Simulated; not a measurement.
# InGaSe2: a trial structure relaxed, part 2 of 3

Where does InGaSe2 go from the start given, structure listed in a database for this formula (I4/mcm, No. 140)?

DFT PBEsol, scalar-relativistic, plane waves, PAW. The steps go on from the part before.

**3. The relaxation**

Contents of input.yaml:

```yaml
crystal:
  lattice:
    - [-4.070546, 4.070546, 3.212646]
    - [4.070546, -4.070546, 3.212646]
    - [4.070546, 4.070546, -3.212646]
  atoms:
    - { symbol: In, position: [0.75, 0.75, 0.0] }
    - { symbol: In, position: [0.25, 0.25, 0.0] }
    - { symbol: Ga, position: [0.75, 0.25, 0.5] }
    - { symbol: Ga, position: [0.25, 0.75, 0.5] }
    - { symbol: Se, position: [0.662266, 0.162266, 0.824532] }
    - { symbol: Se, position: [0.337734, 0.837734, 0.175468] }
    - { symbol: Se, position: [0.837734, 0.662266, 0.5] }
    - { symbol: Se, position: [0.162266, 0.337734, 0.5] }
basis:
  ecutwfc: 420
kpoints:
  mp_grid: { grid: [8, 8, 8] }
hamiltonian:
  xc: pbesol
scf:
  occupations: { method: gaussian, width: 0.01 }
output:
  forces: true
  stress: true
  eigenvalues: true
relax:
  adjacent_minimum: "off"
  f_tol: 0.01
  max_steps: 80
  cell: { stress_tol: 0.05 }
```

Command:

```
$ dft run input.yaml --threads 1 --pin off --max-ram 2560MiB --backend cpu --events-out ev --progress --plain --runs-dir out
```

The log of the run:

```text
Warning: RAYON_NUM_THREADS=1 ignored (pool sized by the plan → 1); use --threads N
Engine: dft, x86_64-unknown-linux-gnu
Pseudopotentials: kind: paw
Pseudopotential: In, paw, valence charge 13, recommended cutoff 420 eV (normal), In.paw
Pseudopotential: Ga, paw, valence charge 13, recommended cutoff 420 eV (normal), Ga.paw
Pseudopotential: Se, paw, valence charge 16, recommended cutoff 420 eV (normal), Se.paw
Functional definition: PBEsol
  exchange = pbesol_x
  correlation = pbesol_c
Crystal: 8 atoms, lattice volume = 212.926 Å³
Basis set: ecut = 420 eV, 4119 PW (Γ), exchange–correlation on 90×90×90 points (8 copies of the dense FFT grid, shifted against one another)
Bands: 70, of which v1, the nominal top of the filled ones, is band 58 counted from 1 (57 counted from 0)
Symmetry: 16 space group operations
Space group: I4/mcm (ITA 140), of the structure as read, at distance tolerance 6.0e-5 Å
k-points: 59 of 512
Non-local potential: In, projectors of the file, l = 0: 2, l = 1: 2, l = 2: 2, l = 3: 2
Non-local potential: Ga, projectors of the file, l = 0: 2, l = 1: 2, l = 2: 3, l = 3: 1
Non-local potential: Se, projectors of the file, l = 0: 2, l = 1: 2, l = 2: 3, l = 3: 1
PAW form: soft (Blöchl's): semilocal exchange-correlation on the pseudo side does not see the compensation charge
PAW frozen core: In, regenerated for the run's functional, and the local potential with it (the file was generated under x = pbe(κ = 0.804, μ = 0.2195149727645171), c = pbe(β = 0.06672455060314922))
PAW frozen core: Ga, regenerated for the run's functional, and the local potential with it (the file was generated under x = pbe(κ = 0.804, μ = 0.2195149727645171), c = pbe(β = 0.06672455060314922))
PAW frozen core: Se, regenerated for the run's functional, and the local potential with it (the file was generated under x = pbe(κ = 0.804, μ = 0.2195149727645171), c = pbe(β = 0.06672455060314922))
PAW one-centre angular grid: In, 590 points (default); XC on 64 Gauss nodes
PAW one-centre angular grid: Ga, 590 points (default); XC on 64 Gauss nodes
PAW one-centre angular grid: Se, 590 points (default); XC on 64 Gauss nodes
Initial density: superposition of atomic densities (neutral atoms: chi_scale 0, normalization atom), corrected by the library's trained network
Initial wavefunctions: pseudopotential atomic-orbital guess
Functional: x = pbesol(κ = 0.804, μ = 0.12345679012345678), c = pbesol(β = 0.046)
SCF iter   1: F=—  HF=-40237.681735 eV  |F-HF|=—  |Δ(HF+E_count)|=         —  Δρ=2.38e-3  dr2=1.62e-2  ethr=1.77e-3  ⟨swp⟩=6.3  Hψ=15258  notcnv=0  defer=3
preconditioner: auto → Resta (q_TF=auto, 2.466 Å⁻¹)  ε∞=3.6  [insulator: Δε(μ)=0.076 eV  Ē_g=13.786 eV  σ=0.010 eV  W_gap=0.58  n_scr=54 (ndim 8)  ℏωp=22.2 eV  f_vac=0.019  D(μ)=1.06/eV (n_scr^D=0)  ε∞_Penn≈3.6]
SCF iter   2: F=—  HF=-40237.672150 eV  |F-HF|=—  |Δ(HF+E_count)|=   9.58e-3  Δρ=1.19e-3  dr2=3.66e-3  ethr=1.39e-5  ⟨swp⟩=3.4  Hψ=8630  notcnv=0  defer=329
SCF iter   3: F=—  HF=-40237.671887 eV  |F-HF|=—  |Δ(HF+E_count)|=   2.64e-4  Δρ=4.47e-4  dr2=5.11e-4  ethr=3.15e-6  ⟨swp⟩=2.0  Hψ=6422  notcnv=0  defer=329
SCF iter   4: F=—  HF=-40237.671907 eV  |F-HF|=—  |Δ(HF+E_count)|=   2.08e-5  Δρ=1.80e-4  dr2=9.63e-5  ethr=4.40e-7  ⟨swp⟩=2.0  Hψ=6101  notcnv=0  defer=329
SCF iter   5: F=—  HF=-40237.671885 eV  |F-HF|=—  |Δ(HF+E_count)|=   2.19e-5  Δρ=7.48e-5  dr2=1.11e-5  ethr=8.30e-8  ⟨swp⟩=2.0  Hψ=6019  notcnv=0  defer=329
SCF iter   6: F=—  HF=-40237.671888 eV  |F-HF|=—  |Δ(HF+E_count)|=   2.88e-6  Δρ=2.51e-5  dr2=1.29e-6  ethr=9.56e-9  ⟨swp⟩=2.0  Hψ=6043  notcnv=0  defer=329
SCF iter   7: F=-40237.671890 eV  HF=-40237.671890 eV  |F-HF|=2.77e-8  |Δ(HF+E_count)|=   1.48e-6  Δρ=7.03e-6  dr2=9.37e-8  ethr=8.62e-11  ⟨swp⟩=7.8  Hψ=20918  notcnv=0
SCF 1 converged in 7 iterations: F = -40237.671890 eV  dr2 = 9.37e-8
relax step   1: F+E_penalty+E_count = -40237.67188988 eV  Δ(F+E_penalty+E_count) = +0.000e0 eV  max|allowed force component| = 1.109e-1 eV/Å  Δτ_max = 0.0000 Å  P = -2.540 GPa  Ω = 212.926 Å³  (7 SCF iters, dr2 threshold 1.00e-7 eV, accepted)
Crystal: 8 atoms, lattice volume = 198.311 Å³
Basis set: ecut = 420 eV, 3895 PW (Γ), exchange–correlation on 90×90×90 points (8 copies of the dense FFT grid, shifted against one another)
Initial density: handed on by an earlier stage of this run
Initial wavefunctions: those handed on with the density
iter 1 solved again at ethr=3.76e-5 eV; its pass at ethr=3.10e-3 eV (dr2=4.36e-2 eV) is discarded
SCF iter   1: F=—  HF=-40237.810692 eV  |F-HF|=—  |Δ(HF+E_count)|=         —  Δρ=3.92e-3  dr2=4.33e-2  ethr=3.76e-5  ⟨swp⟩=3.3  Hψ=18013  notcnv=0
preconditioner: auto → Resta (q_TF=auto, 2.495 Å⁻¹)  ε∞=3.7  [insulator: Δε(μ)=0.026 eV  Ē_g=14.064 eV  σ=0.010 eV  W_gap=0.94  n_scr=46 (ndim 8)  ℏωp=23.0 eV  f_vac=0.000  D(μ)=0.65/eV (n_scr^D=0)  ε∞_Penn≈3.7]
SCF iter   2: F=—  HF=-40237.797933 eV  |F-HF|=—  |Δ(HF+E_count)|=   1.28e-2  Δρ=1.73e-3  dr2=8.98e-3  ethr=3.73e-5  ⟨swp⟩=3.1  Hψ=5845  notcnv=0
SCF iter   3: F=—  HF=-40237.794926 eV  |F-HF|=—  |Δ(HF+E_count)|=   3.01e-3  Δρ=5.84e-4  dr2=9.37e-4  ethr=7.74e-6  ⟨swp⟩=3.2  Hψ=8072  notcnv=0  defer=1
SCF iter   4: F=—  HF=-40237.794497 eV  |F-HF|=—  |Δ(HF+E_count)|=   4.28e-4  Δρ=2.72e-4  dr2=1.90e-4  ethr=8.08e-7  ⟨swp⟩=2.1  Hψ=8181  notcnv=0  defer=1
SCF iter   5: F=—  HF=-40237.794463 eV  |F-HF|=—  |Δ(HF+E_count)|=   3.42e-5  Δρ=7.03e-5  dr2=1.61e-5  ethr=1.64e-7  ⟨swp⟩=2.1  Hψ=6361  notcnv=0  defer=1
SCF iter   6: F=—  HF=-40237.794462 eV  |F-HF|=—  |Δ(HF+E_count)|=   1.40e-6  Δρ=3.02e-5  dr2=2.02e-6  ethr=1.39e-8  ⟨swp⟩=2.0  Hψ=7542  notcnv=0  defer=1
SCF iter   7: F=-40237.794462 eV  HF=-40237.794462 eV  |F-HF|=1.47e-7  |Δ(HF+E_count)|=   6.79e-7  Δρ=1.02e-5  dr2=1.92e-7  ethr=6.90e-10  ⟨swp⟩=5.9  Hψ=18073  notcnv=0
SCF 2 converged in 7 iterations: F = -40237.794462 eV  dr2 = 1.92e-7
relax step   2: F+E_penalty+E_count = -40237.79446237 eV  Δ(F+E_penalty+E_count) = -1.226e-1 eV  max|allowed force component| = 1.185e-2 eV/Å  Δτ_max = 0.0436 Å  P = -0.252 GPa  Ω = 198.311 Å³  energy of the carried Pulay correction = +2.412e-3 eV  (7 SCF iters, dr2 threshold 8.00e-7 eV, accepted)
Crystal: 8 atoms, lattice volume = 196.392 Å³
Basis set: ecut = 420 eV, 3847 PW (Γ), exchange–correlation on 90×90×90 points (8 copies of the dense FFT grid, shifted against one another)
iter 1 solved again at ethr=7.61e-7 eV; its pass at ethr=3.10e-3 eV (dr2=8.83e-4 eV) is discarded
SCF iter   1: F=—  HF=-40237.798168 eV  |F-HF|=—  |Δ(HF+E_count)|=         —  Δρ=6.18e-4  dr2=8.57e-4  ethr=7.61e-7  ⟨swp⟩=3.5  Hψ=18337  notcnv=0
preconditioner: auto → Resta (q_TF=auto, 2.499 Å⁻¹)  ε∞=3.7  [insulator: Δε(μ)=0.031 eV  Ē_g=14.042 eV  σ=0.010 eV  W_gap=0.77  n_scr=46 (ndim 8)  ℏωp=23.1 eV  f_vac=0.000  D(μ)=1.55/eV (n_scr^D=4)  ε∞_Penn≈3.7]
SCF iter   2: F=—  HF=-40237.797936 eV  |F-HF|=—  |Δ(HF+E_count)|=   2.32e-4  Δρ=2.99e-4  dr2=1.96e-4  ethr=7.39e-7  ⟨swp⟩=2.2  Hψ=5554  notcnv=0
SCF iter   3: F=—  HF=-40237.797862 eV  |F-HF|=—  |Δ(HF+E_count)|=   7.43e-5  Δρ=9.03e-5  dr2=1.87e-5  ethr=1.69e-7  ⟨swp⟩=2.1  Hψ=7568  notcnv=0
SCF iter   4: F=—  HF=-40237.797852 eV  |F-HF|=—  |Δ(HF+E_count)|=   9.22e-6  Δρ=3.94e-5  dr2=3.02e-6  ethr=1.61e-8  ⟨swp⟩=2.0  Hψ=7552  notcnv=0
SCF iter   5: F=-40237.797852 eV  HF=-40237.797852 eV  |F-HF|=2.50e-7  |Δ(HF+E_count)|=   1.25e-7  Δρ=1.14e-5  dr2=3.32e-7  ethr=3.49e-10  ⟨swp⟩=4.1  Hψ=19104  notcnv=0
SCF 3 converged in 5 iterations: F = -40237.797852 eV  dr2 = 3.32e-7
relax step   3: F+E_penalty+E_count = -40237.79785203 eV  Δ(F+E_penalty+E_count) = -3.390e-3 eV  max|allowed force component| = 9.793e-3 eV/Å  Δτ_max = 0.0050 Å  P = +0.071 GPa  Ω = 196.392 Å³  energy of the carried Pulay correction = +2.742e-3 eV  (5 SCF iters, dr2 threshold 4.05e-7 eV, accepted)
Crystal: 8 atoms, lattice volume = 196.517 Å³
Basis set: ecut = 420 eV, 3871 PW (Γ), exchange–correlation on 90×90×90 points (8 copies of the dense FFT grid, shifted against one another)
iter 1 solved again at ethr=7.96e-9 eV; its pass at ethr=3.10e-3 eV (dr2=9.24e-6 eV) is discarded
SCF iter   1: F=—  HF=-40237.797949 eV  |F-HF|=—  |Δ(HF+E_count)|=         —  Δρ=8.06e-5  dr2=1.23e-5  ethr=7.96e-9  ⟨swp⟩=3.1  Hψ=19736  notcnv=0
preconditioner: auto → Resta (q_TF=auto, 2.499 Å⁻¹)  ε∞=3.7  [insulator: Δε(μ)=0.034 eV  Ē_g=14.030 eV  σ=0.010 eV  W_gap=0.76  n_scr=46 (ndim 8)  ℏωp=23.1 eV  f_vac=0.000  D(μ)=1.48/eV (n_scr^D=4)  ε∞_Penn≈3.7]
SCF iter   2: F=—  HF=-40237.797944 eV  |F-HF|=—  |Δ(HF+E_count)|=   4.19e-6  Δρ=4.59e-5  dr2=4.31e-6  ethr=7.96e-9  ⟨swp⟩=1.0  Hψ=4130  notcnv=0
SCF iter   3: F=—  HF=-40237.797944 eV  |F-HF|=—  |Δ(HF+E_count)|=   7.66e-7  Δρ=6.78e-6  dr2=7.49e-8  ethr=3.72e-9  ⟨swp⟩=2.0  Hψ=5739  notcnv=0
SCF iter   4: F=—  HF=-40237.797944 eV  |F-HF|=—  |Δ(HF+E_count)|=   1.04e-8  Δρ=3.89e-6  dr2=2.41e-8  ethr=3.73e-11  ⟨swp⟩=4.8  Hψ=14372  notcnv=0
SCF iter   5: F=-40237.797944 eV  HF=-40237.797944 eV  |F-HF|=6.84e-10  |Δ(HF+E_count)|=   1.92e-8  Δρ=8.26e-7  dr2=1.45e-9  ethr=2.08e-11  ⟨swp⟩=4.0  Hψ=12543  notcnv=0
SCF 4 converged in 5 iterations: F = -40237.797944 eV  dr2 = 1.45e-9
relax step   4: F+E_penalty+E_count = -40237.79794366 eV  Δ(F+E_penalty+E_count) = -9.164e-5 eV  max|allowed force component| = 2.746e-4 eV/Å  Δτ_max = 0.0009 Å  P = +0.001 GPa  Ω = 196.517 Å³  energy of the carried Pulay correction = +2.720e-3 eV  (5 SCF iters, dr2 threshold 4.32e-8 eV, accepted)
Initial wavefunctions: pseudopotential atomic-orbital guess (no wavefunctions were taken with the density)
iter 1 solved again at ethr=1.86e-7 eV; its pass at ethr=3.10e-3 eV (dr2=2.15e-4 eV) is discarded
SCF iter   1: F=—  HF=-40237.795267 eV  |F-HF|=—  |Δ(HF+E_count)|=         —  Δρ=9.21e-5  dr2=3.76e-6  ethr=1.86e-7  ⟨swp⟩=3.1  Hψ=25785  notcnv=0
SCF iter   2: F=—  HF=-40237.795250 eV  |F-HF|=—  |Δ(HF+E_count)|=   1.71e-5  Δρ=6.23e-5  dr2=2.70e-6  ethr=3.24e-9  ⟨swp⟩=2.0  Hψ=7511  notcnv=0
SCF iter   3: F=—  HF=-40237.795250 eV  |F-HF|=—  |Δ(HF+E_count)|=   4.63e-7  Δρ=1.42e-5  dr2=1.34e-7  ethr=2.33e-9  ⟨swp⟩=2.0  Hψ=5780  notcnv=0
SCF iter   4: F=—  HF=-40237.795250 eV  |F-HF|=—  |Δ(HF+E_count)|=   1.84e-7  Δρ=3.62e-6  dr2=1.72e-8  ethr=1.16e-10  ⟨swp⟩=2.0  Hψ=6374  notcnv=0
SCF iter   5: F=—  HF=-40237.795250 eV  |F-HF|=—  |Δ(HF+E_count)|=   5.53e-9  Δρ=9.50e-7  dr2=7.57e-10  ethr=1.49e-11  ⟨swp⟩=2.0  Hψ=7547  notcnv=0
SCF iter   6: F=—  HF=-40237.795250 eV  |F-HF|=—  |Δ(HF+E_count)|=   2.39e-9  Δρ=3.98e-7  dr2=1.25e-10  ethr=1.00e-12  ⟨swp⟩=2.1  Hψ=7438  notcnv=0
SCF iter   7: F=-40237.795250 eV  HF=-40237.795250 eV  |F-HF|=7.28e-12  |Δ(HF+E_count)|=  1.38e-10  Δρ=8.77e-8  dr2=5.57e-12  ethr=1.00e-12  ⟨swp⟩=4.0  Hψ=14632  notcnv=0
SCF 5 converged in 7 iterations: F = -40237.795250 eV  dr2 = 5.57e-12
relax step   5: F+E_penalty+E_count = -40237.79524999 eV  Δ(F+E_penalty+E_count) = +2.694e-3 eV  max|allowed force component| = 3.350e-4 eV/Å  Δτ_max = 0.0000 Å  P = -0.000 GPa  Ω = 196.517 Å³  stress off target by 4.18e-3 GPa  SCF on the basis re-selected at this cell (its energy is not comparable with the rows above)  (7 SCF iters)
basis re-selected at this cell: Δ(F+E_penalty+E_count) = +2.694e-3 eV, ΔP = -0.002 GPa vs the last step (what re-selecting the basis moved, of the pressure what is left beyond the Pulay correction that the steps carried, after the strain that the cell walked since its last selection, with what the two solves' SCF thresholds leave and, on support functions, any second-order correction that the steps lacked; it is no measure of the basis error at this ecutwfc). This SCF's stress stands 4.18e-3 GPa from its target on what of the cell is left free (relax.cell.stress_tol is 5.00e-2 GPa) and its largest allowed force component is 3.35e-4 eV/Å (relax.f_tol is 1.00e-2 eV/Å): within both
SCF converged after 7 iterations
Free energy (F): -40237.795250 eV
Harris-Foulkes:  -40237.795250 eV  (|F-HF|=7.28e-12)
Internal energy: -40237.795176 eV  (E = F + TS)
E sigma→0 (E₀):  -40237.795213 eV
Entropy (-TS):   -0.000074 eV (-0.009 meV/atom)
Fermi energy:    8.442137 eV
--- Per-component energies (eV) ---
  E_band       = -1722.240211
  E_kinetic    = 1184.929595
  E_local      = -16308.654405  (includes V_loc(G=0)·N_el)
  E_nonlocal   = -781.338693
  E_hartree    = 7718.922683
  E_xc         = -978.718208
  E_vxc        = -709.266457  (∫ρ·V_xc dr)
  E_paw        = -19531.343755  (= ΣΔE_a)
  E_vpaw       = -545.753220  (= ΣTr[D̂ρ^β])
  E_aug_tail   = -0.002564  (compensation charges beyond the density's cutoff)
  E_ewald      = -11547.821391
  E_core_change = 6.231562  (= ΣΔE_core)
  E_smearing   = -0.000074  (= −TS)
  E_closure    = 0.000000  (closes the sum)
  Σ components = -40237.795250   (vs F -40237.795250, Δ=0.00e0)
--- Forces (eV/Å), atoms counted from 1 ---
  atom   1  In     0.00000000     0.00000000    -0.00000000
  atom   2  In    -0.00000000    -0.00000000     0.00000000
  atom   3  Ga     0.00000000    -0.00000000     0.00000000
  atom   4  Ga    -0.00000000    -0.00000000    -0.00000000
  atom   5  Se     0.00033502     0.00033502     0.00000000
  atom   6  Se    -0.00033502    -0.00033502    -0.00000000
  atom   7  Se     0.00033502    -0.00033502     0.00000000
  atom   8  Se    -0.00033502     0.00033502    -0.00000000
  max |Σ_I F_I| component: 7.54e-18 eV/Å
--- Stress (GPa, compression-positive) ---
       -0.002495      -0.000000      -0.000000
       -0.000000      -0.002495      -0.000000
       -0.000000       0.000000       0.004177
  P = ⅓ Tr σ = -0.0003 GPa (-0.003 kbar)
--- Band table (eV; the first three rows and the last of 59) ---
  k-point 0: bands = ["-39.3041", "-39.3041", "-39.3039", "-39.3036", "-39.3007", "-39.3006", "-39.3003", "-39.3003", "-39.2464", "-39.2462", "-39.2462", "-39.2462", "-39.2258", "-39.2258", "-39.2257", "-39.2256", "-39.2160", "-39.2160", "-39.2156", "-39.2156", "-7.0436", "-7.0436", "-6.9504", "-6.9382", "-6.8133", "-6.7982", "-6.7982", "-6.7790", "-6.7639", "-6.7091", "-6.0594", "-5.8872", "-5.8872", "-5.8063", "-5.7758", "-5.7548", "-5.7303", "-5.7277", "-5.6561", "-5.6561", "-5.5485", "-4.3281", "-3.9341", "-3.9341", "1.6804", "1.9424", "3.3176", "4.0437", "4.0437", "4.1822", "4.2316", "4.2316", "4.9521", "5.8926", "6.6760", "6.6885", "6.6885", "7.0417", "10.5274", "10.7526", "11.3525", "11.3525", "11.3972", "12.9942", "12.9942", "13.7759", "13.7759", "13.9166", "14.0431", "14.0431"]
  k-point 1: bands = ["-39.3042", "-39.3041", "-39.3039", "-39.3036", "-39.3007", "-39.3006", "-39.3003", "-39.3003", "-39.2464", "-39.2462", "-39.2462", "-39.2462", "-39.2258", "-39.2258", "-39.2257", "-39.2256", "-39.2160", "-39.2159", "-39.2156", "-39.2156", "-7.0444", "-7.0433", "-6.9488", "-6.9375", "-6.8136", "-6.7982", "-6.7982", "-6.7789", "-6.7638", "-6.7091", "-6.0572", "-5.8912", "-5.8838", "-5.8031", "-5.7567", "-5.7415", "-5.7301", "-5.7281", "-5.6562", "-5.6561", "-5.5489", "-4.3394", "-3.9871", "-3.9382", "1.6818", "1.8735", "3.3509", "3.8365", "3.9621", "4.1972", "4.2186", "4.5999", "5.1122", "6.0807", "6.2557", "6.8873", "6.9928", "7.0043", "10.1531", "10.5113", "11.0632", "11.5506", "11.6606", "12.6883", "13.0844", "13.2069", "13.7678", "13.8993", "13.9590", "14.5486"]
  k-point 2: bands = ["-39.3042", "-39.3041", "-39.3038", "-39.3036", "-39.3007", "-39.3006", "-39.3003", "-39.3003", "-39.2464", "-39.2463", "-39.2462", "-39.2461", "-39.2258", "-39.2258", "-39.2257", "-39.2256", "-39.2160", "-39.2159", "-39.2156", "-39.2156", "-7.0461", "-7.0428", "-6.9458", "-6.9354", "-6.8141", "-6.7982", "-6.7982", "-6.7787", "-6.7636", "-6.7092", "-6.0531", "-5.8984", "-5.8754", "-5.7958", "-5.7617", "-5.7295", "-5.7293", "-5.6565", "-5.6561", "-5.6502", "-5.5498", "-4.3709", "-4.1202", "-3.9483", "1.7328", "1.7330", "3.1671", "3.6669", "3.8027", "4.1951", "4.6651", "5.1804", "5.3204", "5.9854", "6.5335", "6.8257", "7.1548", "7.1902", "9.8189", "9.9370", "10.4434", "11.8156", "11.9168", "12.0624", "12.2415", "13.5250", "13.7335", "13.7619", "13.8586", "14.2211"]
  k-point 58: bands = ["-39.3044", "-39.3041", "-39.3036", "-39.3036", "-39.3006", "-39.3006", "-39.3003", "-39.3003", "-39.2463", "-39.2463", "-39.2462", "-39.2461", "-39.2257", "-39.2257", "-39.2257", "-39.2257", "-39.2158", "-39.2158", "-39.2158", "-39.2157", "-7.0463", "-7.0463", "-6.9318", "-6.9280", "-6.8165", "-6.7982", "-6.7982", "-6.7796", "-6.7639", "-6.7100", "-6.0478", "-5.8647", "-5.8647", "-5.8420", "-5.7573", "-5.7334", "-5.7261", "-5.6567", "-5.6567", "-5.5535", "-5.0816", "-4.4398", "-4.4398", "-4.3872", "1.1932", "1.5891", "2.0591", "4.4850", "5.4111", "5.4111", "5.5425", "5.5425", "5.6482", "6.1051", "6.1051", "6.2492", "7.0876", "8.1682", "8.5763", "10.7181", "10.9026", "10.9026", "11.3856", "11.3856", "11.8087", "11.9933", "12.2556", "12.2556", "13.3934", "13.7571"]
--- Relaxed structure (4 steps of the walk, 4 accepted, 1 SCFs on fresh bases) ---
  F+E_penalty+E_count = -40237.79524999 eV   max|allowed force component| = 3.350e-4 eV/Å   (the final SCF, on the basis selected at the relaxed cell)
  cell:  # Å, volume = 196.5174 Å³
    - [-3.9551377132648615, 3.9551377132648615, 3.1406375722022886]
    - [3.9551377132648615, -3.9551377132648615, 3.1406375722022886]
    - [3.9551377132648615, 3.9551377132648615, -3.1406375722022886]
  atoms:
    - { symbol: In, position: [0.75, 0.75, -2.5303535787612506e-19] }
    - { symbol: In, position: [0.25, 0.25, -2.530353578761251e-19] }
    - { symbol: Ga, position: [0.75, 0.25, 0.49999999999999994] }
    - { symbol: Ga, position: [0.25, 0.75, 0.49999999999999994] }
    - { symbol: Se, position: [0.6665629364650681, 0.16656293646506815, 0.8331258729301365] }
    - { symbol: Se, position: [0.33343706353493174, 0.8334370635349317, 0.16687412706986357] }
    - { symbol: Se, position: [0.8334370635349317, 0.666562936465068, 0.4999999999999999] }
    - { symbol: Se, position: [0.16656293646506817, 0.33343706353493163, 0.4999999999999999] }
```

Run time: 4.9 min. Hardware: 1 thread of Intel Xeon at 2.70GHz, shared host; peak memory 0.93 GiB.

Step by step:

```
step  E - E(step 1) (eV/cell)  largest force component (eV/Å)  pressure (GPa)  volume (Å³)
   1                   0.0000                          0.1109           -2.54       212.93
   2                  -0.1226                          0.0118           -0.25       198.31
   3                  -0.1260                          0.0098            0.07       196.39
   4                  -0.1261                          0.0003            0.00       196.52
   5                  -0.1234                          0.0003            0.00       196.52
```

Step 1 is the start. Step 5 repeats the geometry before it on a plane-wave basis chosen anew for that cell, so its energy need not be comparable with the rows above.

Lengths and angles in the start's conventional setting:

|  | before | after | change |
| --- | --- | --- | --- |
| a (Å) | 8.141 | 7.910 | -2.8 % |
| b (Å) | 8.141 | 7.910 | -2.8 % |
| c (Å) | 6.425 | 6.281 | -2.2 % |
| volume (Å³/atom) | 26.62 | 24.56 | -7.7 % |
| shortest distance (Å) | 2.464 | 2.437 | -1.1 % |
| space group (0.01 Å) | I4/mcm | I4/mcm | same |

The run keeps the 16 symmetry operations of the start, so it could not have lowered the symmetry.

[end of part 2 of 3]
